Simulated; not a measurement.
An input and the part of its output that reports the observables at the nuclei.

The cell is a Materials Project structure (computed, not necessarily an observed phase), atoms as given.

```yaml
crystal:
  lattice:
    - [6.53696, 0.0, 0.0]
    - [0.0, 10.94555, 0.0]
    - [-4.508454, 0.0, 6.52096]
  atoms:
    - { symbol: K, position: [0.065219, 0.320713, 0.449856] }
    - { symbol: K, position: [0.934781, 0.820713, 0.050144] }
    - { symbol: K, position: [0.934781, 0.679287, 0.550144] }
    - { symbol: K, position: [0.065219, 0.179287, 0.949856] }
    - { symbol: H, position: [0.284986, 0.947478, 0.727072] }
    - { symbol: H, position: [0.715014, 0.447478, 0.772928] }
    - { symbol: H, position: [0.715014, 0.052522, 0.272928] }
    - { symbol: H, position: [0.284986, 0.552522, 0.227072] }
    - { symbol: H, position: [0.283119, 0.03965, 0.379306] }
    - { symbol: H, position: [0.716881, 0.53965, 0.120694] }
    - { symbol: H, position: [0.716881, 0.96035, 0.620694] }
    - { symbol: H, position: [0.283119, 0.46035, 0.879306] }
    - { symbol: H, position: [0.589712, 0.221385, 0.949261] }
    - { symbol: H, position: [0.410288, 0.721385, 0.550739] }
    - { symbol: H, position: [0.410288, 0.778615, 0.050739] }
    - { symbol: H, position: [0.589712, 0.278615, 0.449261] }
    - { symbol: P, position: [0.404441, 0.047493, 0.706192] }
    - { symbol: P, position: [0.595559, 0.547493, 0.793808] }
    - { symbol: P, position: [0.595559, 0.952507, 0.293808] }
    - { symbol: P, position: [0.404441, 0.452507, 0.206192] }
    - { symbol: O, position: [0.666239, 0.010481, 0.777681] }
    - { symbol: O, position: [0.333761, 0.510481, 0.722319] }
    - { symbol: O, position: [0.333761, 0.989519, 0.222319] }
    - { symbol: O, position: [0.666239, 0.489519, 0.277681] }
    - { symbol: O, position: [0.23461, 0.080379, 0.468772] }
    - { symbol: O, position: [0.76539, 0.580379, 0.031228] }
    - { symbol: O, position: [0.76539, 0.919621, 0.531228] }
    - { symbol: O, position: [0.23461, 0.419621, 0.968772] }
    - { symbol: O, position: [0.384404, 0.156213, 0.818504] }
    - { symbol: O, position: [0.615596, 0.656213, 0.681496] }
    - { symbol: O, position: [0.615596, 0.843787, 0.181496] }
    - { symbol: O, position: [0.384404, 0.343787, 0.318504] }
    - { symbol: F, position: [0.750801, 0.272864, 0.048753] }
    - { symbol: F, position: [0.249199, 0.772864, 0.451247] }
    - { symbol: F, position: [0.249199, 0.727136, 0.951247] }
    - { symbol: F, position: [0.750801, 0.227136, 0.548753] }
kpoints:
  mp_grid: { grid: [4, 2, 3] }
scf:
  occupations: { method: fermi_dirac, width: 0.02 }
hamiltonian:
  xc: pbe
  pseudopotentials: { kind: paw }
output:
  forces: true
  stress: true
  populations: true
  efg:
    quadrupole_moments_barn: { K: 0.0603, H: 0.00285783, O: -0.02558 }
    contact_densities: true
```

```sh
dft run input.yaml --threads 1 --pin off --max-ram 2560MiB --backend cpu --events-out ev --progress --plain --runs-dir out
```

Of the output, the block on the nuclei alone is shown; the set-up, the SCF iterations, energies, forces and stress are cut. One atom of each set with nearly equal values is shown.

```
--- PAW observables at the nuclei: V_zz in 10²¹ V/m², potentials from the cell's mean, atoms counted from 1 ---
  atom   1  K  V_zz =    +0.650625   η = 0.2164   by run symmetry: allowed   C_q = +0.9486 MHz
            electrostatic potential = -2062.507135 V   contact ρ = 34766.452401 e/Å³
  atom   5  H  V_zz =    +1.669390   η = 0.0029   by run symmetry: allowed   C_q = +0.1154 MHz
            electrostatic potential = -37.403613 V   contact ρ = 3.104778 e/Å³
  atom   9  H  V_zz =    +2.133687   η = 0.1537   by run symmetry: allowed   C_q = +0.1474 MHz
            electrostatic potential = -34.019383 V   contact ρ = 2.536902 e/Å³
  atom  13  H  V_zz =    +1.286912   η = 0.0704   by run symmetry: allowed   C_q = +0.0889 MHz
            electrostatic potential = -33.875219 V   contact ρ = 2.239679 e/Å³
  atom  17  P  V_zz =    +3.700488   η = 0.5646   by run symmetry: allowed
            electrostatic potential = -1486.045418 V   contact ρ = 16010.092749 e/Å³
  atom  21  O  V_zz =    +7.854945   η = 0.3189   by run symmetry: allowed   C_q = -4.8585 MHz
            electrostatic potential = -617.287868 V   contact ρ = 2156.982136 e/Å³
  atom  25  O  V_zz =   +10.940610   η = 0.7688   by run symmetry: allowed   C_q = -6.7670 MHz
            electrostatic potential = -616.311260 V   contact ρ = 2155.621923 e/Å³
  atom  29  O  V_zz =    +8.314280   η = 0.4092   by run symmetry: allowed   C_q = -5.1426 MHz
            electrostatic potential = -617.123518 V   contact ρ = 2156.636096 e/Å³
  atom  33  F  V_zz =   +14.745795   η = 0.0332   by run symmetry: allowed
            electrostatic potential = -733.644630 V   contact ρ = 3126.897568 e/Å³
```

The run took 94 s of wall time (94 s of CPU time) and 1.1 GiB at its peak, on 1 thread of Arm Neoverse V2 (aarch64; 8 cores open to the job, memory cap 2.5 GiB, no GPU), a shared host with a load of 0.8 a core.
